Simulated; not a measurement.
Crystal: WO3.

```
CELL_PARAMETERS angstrom
7.29800 0.00000 0.00000
-3.64900 6.32025 0.00000
0.00000 0.00000 3.89900
ATOMIC_POSITIONS crystal
W 0.00000 0.50000 0.00000
W 0.50000 0.50000 0.00000
W 0.50000 0.00000 0.00000
O 0.42400 0.21200 0.00000
O 0.21200 0.78800 0.00000
O 0.78800 0.57600 0.00000
O 0.57600 0.78800 0.00000
O 0.78800 0.21200 0.00000
O 0.21200 0.42400 0.00000
O 0.00000 0.50000 0.50000
O 0.50000 0.50000 0.50000
O 0.50000 0.00000 0.50000
```

```yaml
Program: an electronic-structure code
Task: relaxation of cell and atoms
Functional: RPBE
Dispersion: D4
Potentials_or_basis: built-in PAW
Cutoff: "420 eV (not typed: the program's choice for these potentials)"
k_mesh: 4 × 4 × 7
Occupations: fermi-dirac, width 0.05 eV
Spin: no spin polarisation
```

At the start: volume 14.99 Å³/atom.

How do energy, volume and symmetry change on relaxing?

It ends after 7 steps and the volume is 15.17 Å³/atom (+1.2 %); space group P6/mmm (No. 191, to 0.05 Å).

Step by step:
```
step  energy change (eV)  largest force (eV/Å)  volume (Å³)
   1              0.0000                0.0970       179.84
   2             -0.2637                0.0721       182.07
   3             -0.2665                0.0027       181.80
   4             -0.2662                0.0007       181.89
   5             -0.2779                0.0008       181.89
   6             -0.2777                0.0000       181.99
   7             -0.2778                0.0000       181.99
```

Final structure:
```
W O
1.0
     7.42176    0.00000    0.00000
    -3.71088    6.42743    0.00000
     0.00000    0.00000    3.81518
W O
3 9
Direct
  0.00000 0.50000 0.00000
  0.50000 0.50000 0.00000
  0.50000 0.00000 0.00000
  0.42792 0.21396 0.00000
  0.21396 0.78604 0.00000
  0.78604 0.57208 0.00000
  0.57208 0.78604 0.00000
  0.78604 0.21396 0.00000
  0.21396 0.42792 0.00000
  0.00000 0.50000 0.50000
  0.50000 0.50000 0.50000
  0.50000 0.00000 0.50000
```

Caveat: the plane-wave basis is chosen anew once the cell has moved, so the energies of steps on either side of that aren't comparable; the pressure holds a Pulay correction of +0.5 GPa for the finite cutoff; the PAW data sets come from PBE, with cores solved anew for the run's functional, which leaves a small shift of forces and pressure.

Cost: the RPBE+D4 cell relaxation behind this (12 atoms in its input) took 25 s (wall time) on 4 threads of Arm Neoverse V2, with a peak memory of 0.62 GiB. Launch command: `dft run input.yaml --threads 4 --pin off --max-ram 11264MiB --backend cpu --events-out ev --progress --plain --runs-dir out`. The host was shared with other jobs. The program was a development build.
